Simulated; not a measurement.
**Choice of functional: Ba**

```yaml
crystal:
  lattice:
    - [-2.50000, 2.50000, 2.50000]
    - [2.50000, -2.50000, 2.50000]
    - [2.50000, 2.50000, -2.50000]
  atoms:
    - { symbol: Ba, position: [0.00000, 0.00000, 0.00000] }
```

The cell is a measured one (Crystallography Open Database entry 9008528); the temperature and pressure of the measurement aren't taken into account, and nothing was relaxed.

Spin–orbit coupling is left out, though it moves levels of the heavy atoms by tenths of an eV or more.

One fixed cell is solved with several functionals by LAPW (all electrons), scalar-relativistically. A positive pressure means that the functional wants a larger cell.

The runs use a Γ-centred 10×10×10 k mesh, Fermi–Dirac smearing of 0.05 eV, basis error target 0.5 meV/atom, no spin polarisation.

```
setting  P (GPa)  lowest level at Γ above −25 eV, from the valence-band top or, without a gap, the Fermi level (eV)
    PBE     0.11                                                                                             -13.79
    LDA    -1.23                                                                                             -13.76
 PBEsol    -0.60                                                                                             -13.74
 r²SCAN        ?                                                                                                  ?
```

Problem. Give the missing entry: row "r²SCAN", column "P (GPa)".

Solution. 0.36.

Problem. Give the missing entry: row "r²SCAN", column "lowest level at Γ above −25 eV, from the valence-band top or, without a gap, the Fermi level (eV)".

Solution. -14.41.

Timing: 4 timed runs behind this needed 3.6 to 7.7 s of wall time each, on one thread of Intel Xeon Platinum 8375C (Ice Lake), where recorded. Launch command: `dft run input.yaml --threads 1 --pin off --max-ram 2048MiB --backend cpu --events-out ev --progress --plain --runs-dir out`. Some hosts were shared, and the program was a development build.
